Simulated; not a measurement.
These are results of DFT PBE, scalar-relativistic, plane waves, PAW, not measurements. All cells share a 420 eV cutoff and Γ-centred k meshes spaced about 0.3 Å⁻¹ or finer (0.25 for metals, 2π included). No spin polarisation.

A is a structure of Sr3SnO on record, a cell as deposited in COD. B is the lowest cell that a search over 32 trial structures found, relaxed at this level.

A. Space group Pm-3m (No. 221), cubic, a = 5.120 Å. Sr is surrounded by 2 O at 2.56 Å, 4 Sn at 3.62 Å and 8 Sr at 3.62 Å; Sn is surrounded by 12 Sr at 3.62 Å; around O lie 6 Sr at 2.56 Å.

B. Space group Pm-3m (No. 221), cubic, a = 5.173 Å. Sr is surrounded by 2 O at 2.59 Å, 4 Sn at 3.66 Å and 8 Sr at 3.66 Å; around Sn lie 12 Sr at 3.66 Å; O has 6 Sr at 2.59 Å.

Question: Relax A in the same way. Is it the structure of B, and which is lower?

Answer: A relaxes into the same structure; its volume changes by 3.1 % to 27.69 Å³/atom. The two are level, and the search found it.

Some candidate types were left out of the draw beforehand, so a known form may be missing.

Timing: of two of the runs behind this (PBE cell relaxation; inputs of 5 to 10 atoms), the shorter took 12 s of wall time and the longer 2.5 min, on one thread of Intel Xeon 6975P-C (Granite Rapids). The hosts were shared, and the program was a development build.
